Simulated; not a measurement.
# FePt (Tetraferroplatinum) (P4/mmm): settings compared

One crystal, FePt (Tetraferroplatinum), is run at these levels: BLYP, LDA, r2SCAN; tasks: band structure, elastic constants.

Everything below comes from runs of the program. Logs are shortened: lines on timing, memory, paths and dates and some standing lists are left out, and cuts for length are marked.

## Step 1: The crystal as given

It takes space group P4/mmm (No. 123, tetragonal). Conventional cell: a = 2.724 Å, b = 2.724 Å, c = 3.720 Å, α = 90.00°, β = 90.00°, γ = 90.00°. Pt (site symmetry 4/mmm) is surrounded by 8 Fe at 2.68 Å and 4 Pt at 2.72 Å. Fe (site symmetry 4/mmm) has 8 Pt at 2.68 Å and 4 Fe at 2.72 Å as nearest neighbours.

## Step 2: Band structure, BLYP, collinear spin, ferromagnetic start

Contents of input.yaml:

```yaml
crystal:
  lattice:
    - [2.7235, 0.0, 0.0]
    - [0.0, 2.7235, 0.0]
    - [0.0, 0.0, 3.72]
  atoms:
    - { symbol: Pt, position: [0.5, 0.5, 0.5] }
    - { symbol: Fe, position: [0.0, 0.0, 0.0], spin: 3.0 }
hamiltonian:
  xc: blyp
  pseudopotentials: { kind: paw }
magnetization:
  spin_polarized: true
kpoints:
  mp_grid: { grid: [10, 10, 7] }
  band_path:
    path:
      - [[0.0, 0.0, 0.0], [0.0, 0.5, 0.0], [0.5, 0.5, 0.0], [0.0, 0.0, 0.0], [0.0, 0.0, 0.5], [0.0, 0.5, 0.5], [0.5, 0.5, 0.5], [0.0, 0.0, 0.5]]
      - [[0.0, 0.5, 0.0], [0.0, 0.5, 0.5]]
      - [[0.5, 0.5, 0.0], [0.5, 0.5, 0.5]]
    npoints: 14
scf:
  occupations: { method: fermi_dirac, width: 0.05 }
  n_extra_bands: 6
output:
  forces: true
  stress: true
  eigenvalues: true
  fatbands: false
```

Potentials or basis: built-in PAW.

The run is started by

```console
$ dft run input.yaml --threads 2 --pin off --max-ram 5632MiB --backend cpu --events-out ev --progress --plain --runs-dir out
```

Log:

```text
Warning: RAYON_NUM_THREADS=2 ignored (pool sized by the plan → 2); use --threads N
scf.n_extra_bands = 6 over 17 filled bands (N_el = 34.0): the run solves 23 bands
Engine: dft, x86_64-unknown-linux-gnu
Pseudopotentials: kind: paw
Pseudopotential: Pt, paw, valence charge 18, recommended cutoff 420 eV (normal), Pt.paw
Pseudopotential: Fe, paw, valence charge 16, recommended cutoff 420 eV (normal), Fe.paw
Functional definition: BLYP
  parameter beta = 0.0042
  parameter a = 0.04918
  parameter b = 0.132
  parameter c = 0.2533
  parameter d = 0.349
  exchange = b88_x(beta = beta)
  correlation = lyp_c(a = a, b = b, c = c, d = d)
Crystal: 2 atoms, lattice volume = 27.593 Å³
Basis set: ecut = 420 eV, 545 PW (Γ), exchange–correlation on 40×40×50 points (8 copies of the dense FFT grid, shifted against one another)
Bands: 23, of which v1, the nominal top of the filled ones, is band 17 counted from 1 (16 counted from 0)
Symmetry: 16 space group operations
Space group: P4/mmm (ITA 123), of the structure as read, at distance tolerance 3.0e-5 Å
Magnetic group: BNS 123.339 (UNI 999), of the structure as read, at distance tolerance 3.0e-5 Å
k-points: 84 of 700
Non-local potential: Pt, projectors of the file, l = 0: 3, l = 1: 2, l = 2: 2, l = 3: 1
Non-local potential: Fe, projectors of the file, l = 0: 3, l = 1: 2, l = 2: 3, l = 3: 1
PAW form: soft (Blöchl's): semilocal exchange-correlation on the pseudo side does not see the compensation charge
PAW frozen core: Pt, regenerated for the run's functional, and the local potential with it (the file was generated under x = pbe(κ = 0.804, μ = 0.2195149727645171), c = pbe(β = 0.06672455060314922))
PAW frozen core: Fe, regenerated for the run's functional, and the local potential with it (the file was generated under x = pbe(κ = 0.804, μ = 0.2195149727645171), c = pbe(β = 0.06672455060314922))
PAW one-centre angular grid: Pt, 590 points (default); XC on 64 Gauss nodes
PAW one-centre angular grid: Fe, 590 points (default); XC on 64 Gauss nodes
Initial density: superposition of atomic densities (chi_scale 0.1, normalization cell)
Starting moments: Σ|m| = 3 μB on 1 of 2 sites
Initial wavefunctions: pseudopotential atomic-orbital guess
Functional: x = b88, c = lyp
SCF iter   1: F=—  HF=-17037.392606 eV  |F-HF|=—  |Δ(HF+E_count)|=         —  Δρ=6.58e-2 (↑3.81e-2 ↓6.58e-2)  dr2=4.08e0  dr2_m=7.64e-2  M=2.942 μB ∫|m|=3.017 μB  β_m=0.30  ethr=3.10e-3  ⟨swp⟩=5.1  Hψ=14573  notcnv=0
Mixer restart at iter 1: flushing history
preconditioner: auto → none  [metal: Δε(μ)=0.003 eV  Ē_g=9.234 eV  σ=0.050 eV  W_gap=0.02  n_scr=6 (ndim 8)  ℏωp=30.0 eV  f_vac=0.000  D(μ)=2.12/eV (n_scr^D=28)  sad-step TF]
SCF iter   2: F=—  HF=-17037.422834 eV  |F-HF|=—  |Δ(HF+E_count)|=   3.02e-2  Δρ=4.41e-2 (↑2.20e-2 ↓4.41e-2)  dr2=1.33e0  dr2_m=9.04e-2  M=3.108 μB ∫|m|=3.195 μB  β_m=0.50  ethr=3.10e-3  ⟨swp⟩=2.0  Hψ=6043  notcnv=0  defer=100
SCF iter   3: F=—  HF=-17037.589543 eV  |F-HF|=—  |Δ(HF+E_count)|=   1.67e-1  Δρ=1.19e-2 (↑1.19e-2 ↓8.94e-3)  dr2=2.26e-2  dr2_m=2.05e-2  M=3.216 μB ∫|m|=3.342 μB  β_m=0.63  ethr=3.10e-3  ⟨swp⟩=2.1  Hψ=6167  notcnv=0  defer=100
SCF iter   4: F=—  HF=-17037.636691 eV  |F-HF|=—  |Δ(HF+E_count)|=         —  Δρ=1.11e-2 (↑8.76e-3 ↓1.11e-2)  dr2=7.63e-2  dr2_m=1.99e-3  M=3.237 μB ∫|m|=3.381 μB  β_m=0.63  ethr=6.63e-5  ⟨swp⟩=2.7  Hψ=8957  notcnv=0  defer=96
Mixer restart at iter 4: flushing history
SCF iter   5: F=—  HF=-17037.667477 eV  |F-HF|=—  |Δ(HF+E_count)|=   3.08e-2  Δρ=1.81e-2 (↑1.75e-2 ↓1.81e-2)  dr2=3.12e-1  dr2_m=1.25e-3  M=3.193 μB ∫|m|=3.345 μB  β_m=0.40  ethr=6.63e-5  ⟨swp⟩=3.0  Hψ=8554  notcnv=0  defer=96  recentre
SCF iter   6: F=—  HF=-17037.622797 eV  |F-HF|=—  |Δ(HF+E_count)|=   4.47e-2  Δρ=2.34e-3 (↑1.66e-3 ↓2.34e-3)  dr2=1.11e-3  dr2_m=7.04e-4  M=3.226 μB ∫|m|=3.376 μB  β_m=0.51  ethr=6.63e-5  ⟨swp⟩=2.9  Hψ=9111  notcnv=0  defer=87
SCF iter   7: F=—  HF=-17037.623654 eV  |F-HF|=—  |Δ(HF+E_count)|=   8.57e-4  Δρ=9.04e-4 (↑5.23e-4 ↓9.04e-4)  dr2=3.25e-5  dr2_m=1.18e-4  M=3.224 μB ∫|m|=3.376 μB  β_m=0.56  ethr=3.27e-6  ⟨swp⟩=2.1  Hψ=5110  notcnv=0  defer=87
SCF iter   8: F=—  HF=-17037.623897 eV  |F-HF|=—  |Δ(HF+E_count)|=   2.43e-4  Δρ=1.30e-4 (↑8.57e-5 ↓1.30e-4)  dr2=3.43e-6  dr2_m=1.17e-6  M=3.224 μB ∫|m|=3.379 μB  β_m=0.74  ethr=9.57e-8  ⟨swp⟩=2.0  Hψ=6545  notcnv=0  defer=87
SCF iter   9: F=—  HF=-17037.623925 eV  |F-HF|=—  |Δ(HF+E_count)|=   2.84e-5  Δρ=2.98e-5 (↑1.21e-5 ↓2.98e-5)  dr2=1.39e-7  dr2_m=6.71e-8  M=3.224 μB ∫|m|=3.379 μB  β_m=0.75  ethr=1.01e-8  ⟨swp⟩=2.1  Hψ=5497  notcnv=0  defer=87
SCF iter  10: F=—  HF=-17037.623925 eV  |F-HF|=—  |Δ(HF+E_count)|=   4.14e-8  Δρ=6.34e-6 (↑6.34e-6 ↓5.20e-6)  dr2=1.16e-8  dr2_m=5.47e-9  M=3.224 μB ∫|m|=3.380 μB  β_m=0.87  ethr=4.09e-10  ⟨swp⟩=2.1  Hψ=6454  notcnv=0  defer=87
SCF iter  11: F=-17037.623925 eV  HF=-17037.623925 eV  |F-HF|=1.46e-8  |Δ(HF+E_count)|=   6.84e-9  Δρ=5.31e-6 (↑1.38e-6 ↓5.31e-6)  dr2=1.59e-8  dr2_m=1.29e-9  M=3.224 μB ∫|m|=3.380 μB  ethr=3.42e-11  ⟨swp⟩=4.2  Hψ=12943  notcnv=0
SCF 1 converged in 11 iterations: F = -17037.623925 eV  dr2 = 1.59e-8
NSCF: frozen V_eff on 129 k-points
SCF converged after 11 iterations
Magnetization: 3.2245 μB (18.6122 up, 15.3878 down)
Absolute magnetization: 3.3803 μB (∫|ρ↑−ρ↓|, with the PAW one-centre terms)
Spin contamination: 0.0807 ħ² per cell (⟨S²⟩ above its minimum at these occupations)
Per-site moments (μB) at R_I (Å): [(0.39196471913745917, 1.1044163581761326), (2.888983094432745, 1.1044163581761326)]
Free energy (F): -17037.623925 eV
Harris-Foulkes:  -17037.623925 eV  (|F-HF|=1.46e-8)
Internal energy: -17037.613159 eV  (E = F + TS)
E sigma→0 (E₀):  -17037.618542 eV
Entropy (-TS):   -0.010766 eV (-5.383 meV/atom)
Fermi energy:    21.048077 eV
--- Per-component energies (eV) ---
  E_band       = -348.954279
  E_kinetic    = 987.365764
  E_local      = -3654.596497  (includes V_loc(G=0)·N_el)
  E_nonlocal   = 419.015731
  E_hartree    = 1467.006296
  E_xc         = -374.099379
  E_vxc        = -446.611630  (∫ρ·V_xc dr)
  E_paw        = -10862.281071  (= ΣΔE_a)
  E_vpaw       = -588.145825  (= ΣTr[D̂ρ^β])
  E_aug_tail   = 0.001026  (compensation charges beyond the density's cutoff)
  E_ewald      = -5020.174440
  E_core_change = 0.149412  (= ΣΔE_core)
  E_smearing   = -0.010766  (= −TS)
  E_closure    = -0.000000  (closes the sum)
  Σ components = -17037.623925   (vs F -17037.623925, Δ=0.00e0)
--- Forces (eV/Å), atoms counted from 1 ---
  atom   1  Pt     0.00000000     0.00000000     0.00000000
  atom   2  Fe    -0.00000000    -0.00000000     0.00000000
  max |Σ_I F_I| component: 4.40e-29 eV/Å
--- Stress (GPa, compression-positive) ---
       14.083157       0.000000       0.000000
        0.000000      14.083157       0.000000
        0.000000       0.000000      14.197959
  P = ⅓ Tr σ = 14.1214 GPa (141.214 kbar)
--- Band table (eV; the first three rows and the last of 168) ---
  k-point 0 ↑: bands = ["-77.6230", "-67.5263", "-33.8296", "-33.5323", "-33.5323", "-31.8040", "-31.7094", "-31.7094", "11.5708", "14.7506", "14.8831", "17.6212", "17.6212", "18.1787", "18.9847", "19.1684", "20.5105", "20.6858", "20.6858", "23.4928", "30.8473", "32.7773", "32.7773"]
  k-point 1 ↑: bands = ["-77.6230", "-67.5263", "-33.8274", "-33.5318", "-33.5318", "-31.8084", "-31.7100", "-31.7100", "11.8226", "14.8654", "14.9539", "17.7244", "17.7244", "18.0693", "19.0308", "19.0502", "20.4496", "20.4496", "20.4555", "22.3047", "32.3360", "33.3032", "33.3032"]
  k-point 2 ↑: bands = ["-77.6229", "-67.5264", "-33.8224", "-33.5305", "-33.5305", "-31.8184", "-31.7113", "-31.7113", "12.5037", "15.1322", "15.1532", "17.8052", "18.0306", "18.0306", "18.7490", "19.1498", "19.8661", "19.8661", "20.2062", "20.3165", "34.7257", "34.7257", "35.1537"]
  k-point 83 ↓: bands = ["-77.3505", "-64.2064", "-31.6966", "-31.6966", "-31.4695", "-30.5018", "-30.4704", "-30.4704", "15.1520", "16.3707", "16.3707", "18.5962", "19.7485", "19.7485", "20.0320", "21.8267", "21.9452", "22.7192", "28.2396", "28.2396", "29.4452", "29.8403", "30.5952"]
```

It took 21 s on 2 threads of Intel Xeon at 2.50GHz (Skylake/Cascade Lake), shared host; peak memory 0.43 GiB.

What came out:

| Quantity | Value |
| --- | --- |
| Free energy | -17037.6239 eV |
| Pressure | 14.1 GPa |
| Band gap on the k mesh | none (metal or under the smearing width) |
| Net moment | 3.22 μB per cell |
| Absolute moment | 3.38 μB per cell |
| Site moments | Pt +0.39; Fe +2.89 μB |

Levels at the corners of the path, in eV from the Fermi level:
Spin up:
```csv
point,band 14,band 15,band 16,band 17,band 18,band 19,band 20,band 21,band 22,band 23
Γ,-2.87,-2.06,-1.88,-0.54,-0.36,-0.36,2.44,9.80,11.73,11.73
X,-3.34,-2.73,-2.43,-2.06,-1.68,0.25,2.03,10.62,10.70,12.58
M,-0.98,-0.51,-0.42,-0.42,0.53,1.78,1.78,7.60,10.03,11.07
Γ,-2.87,-2.06,-1.88,-0.54,-0.36,-0.36,2.44,9.80,11.73,11.73
Z,-2.52,-2.23,-2.23,-2.20,-2.20,-1.76,-0.89,15.93,15.94,16.27
R,-2.99,-1.15,-0.80,-0.49,-0.41,-0.36,-0.26,4.70,6.83,16.37
A,-3.41,-2.24,-1.81,-0.98,0.53,7.01,7.01,7.69,8.31,8.60
Z,-2.52,-2.23,-2.23,-2.20,-2.20,-1.76,-0.89,15.93,15.94,16.27
X,-3.34,-2.73,-2.43,-2.06,-1.68,0.25,2.03,10.62,10.70,12.58
R,-2.99,-1.15,-0.80,-0.49,-0.41,-0.36,-0.26,4.70,6.83,16.37
M,-0.98,-0.51,-0.42,-0.42,0.53,1.78,1.78,7.60,10.03,11.07
A,-3.41,-2.24,-1.81,-0.98,0.53,7.01,7.01,7.69,8.31,8.60
```
Spin down:
| point | band 13 | band 14 | band 15 | band 16 | band 17 | band 18 | band 19 | band 20 |
| --- | --- | --- | --- | --- | --- | --- | --- | --- |
| Γ | -2.43 | -0.86 | -0.84 | 0.53 | 1.63 | 1.63 | 1.65 | 2.61 |
| X | -2.51 | -1.44 | -1.21 | -0.92 | 0.49 | 0.64 | 2.34 | 2.54 |
| M | 0.89 | 1.20 | 1.59 | 1.67 | 1.71 | 1.71 | 1.91 | 1.91 |
| Γ | -2.43 | -0.86 | -0.84 | 0.53 | 1.63 | 1.63 | 1.65 | 2.61 |
| Z | -1.96 | -1.96 | -1.47 | -0.65 | 0.14 | 0.39 | 0.39 | 1.39 |
| R | -2.31 | -0.49 | -0.26 | -0.16 | 0.85 | 1.44 | 1.52 | 1.61 |
| A | -1.56 | -1.38 | -1.38 | 0.73 | 0.90 | 1.67 | 7.71 | 7.71 |
| Z | -1.96 | -1.96 | -1.47 | -0.65 | 0.14 | 0.39 | 0.39 | 1.39 |
| X | -2.51 | -1.44 | -1.21 | -0.92 | 0.49 | 0.64 | 2.34 | 2.54 |
| R | -2.31 | -0.49 | -0.26 | -0.16 | 0.85 | 1.44 | 1.52 | 1.61 |
| M | 0.89 | 1.20 | 1.59 | 1.67 | 1.71 | 1.71 | 1.91 | 1.91 |
| A | -1.56 | -1.38 | -1.38 | 0.73 | 0.90 | 1.67 | 7.71 | 7.71 |

Caveat: spin-orbit coupling is left out, which moves the levels of the heavy elements; the PAW data sets come from PBE, with cores solved anew for the run's functional, which leaves a small shift of forces and pressure.

(Part 1 of 2 ends here.)
